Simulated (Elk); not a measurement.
# Mg: the change of interstitial charge with volume per atom

All results are calculated (Elk 11.2.3 patched). All-electron APW+lo DFT of a crystal at fixed atoms; charges and moments inside the muffin-tin spheres and between them, moments signed along the start.

Cell of the first row (space group I4/mmm, No. 139):
```
Mg
1.0
     -1.7985     1.7985     1.6451
      1.7985    -1.7985     1.6451
      1.7985     1.7985    -1.6451
Mg
1
Direct
  0.00000 0.00000 0.00000
```

Settings of every row: method all-electron APW+lo; functional PBE; relativity scalar; k mesh 13x13x13; filling fermi-dirac; smearing width 0.0272 eV; radius times cutoff 8; density cutoff 16 1/bohr; wave l max 10; potential l max 7; inner l max 3; radial mesh scale 2; empty states per atom 8; radial step 4; loop limit 120; point nuclei yes; added local orbitals Mg d.

Atom:
| element | start moment (sign of the seed field) | sphere radius (Å) |
| --- | --- | --- |
| Mg | 0 | 1.1642 |

Limits: the cell comes from a prototype or a list of computed structures and needn't be the stable phase.

| row | volume per atom (Å³) | interstitial charge (electrons) |
| --- | --- | --- |
| 1 | 21.286 | ? |
| 2 | 21.738 | 1.509931 |
| 3 | 22.191 | 1.518113 |
| 4 | 22.418 | 1.522026 |
| 5 | 22.644 | 1.525826 |
| 6 | 22.871 | 1.529514 |
| 7 | 23.097 | 1.533096 |
| 8 | 23.55 | 1.53995 |
| 9 | 24.003 | 1.546412 |

Question: what interstitial charge should row 1 give?

Worked fit of interstitial charge. Take t = volume per atom − 23, in Å³. The shown rows have t = -1.262, -0.809, -0.582, -0.356, -0.129, 0.097, 0.55, 1.003. Least squares give interstitial charge = 1.5315809 + 0.01582292 × t − 0.00104632 × t² electrons; a straight line predicts inner rows, each left out in turn, worse (root mean square 0.0004 against 1.7e-05 electrons). The rows lie off it by -0.000015, 0.000018, 0.000008, 0.000011, -0.000008, -0.000010, -0.000017, 0.000013 (root mean square 1.3e-05 electrons). The withheld row has t = -1.714, so the fit gives 1.5315809 + 0.01582292 × (-1.714) − 0.00104632 × (-1.714)² = 1.501387 electrons.

The calculation gave 1.50125 electrons. The fit lies 0.000137 electrons (0.3 % of the column's range) above it; its largest miss of a shown row is 0.000018 electrons. This row lies beyond the range of the fit.

Timing: 9 timed runs behind this needed 12 to 36 s of wall time each (median 31 s), on one thread of Arm Neoverse N1 or Intel Xeon 6975P-C (Granite Rapids). Launch command: `OMP_NUM_THREADS=1 elk`. The hosts were shared with other jobs, which can slow a run.
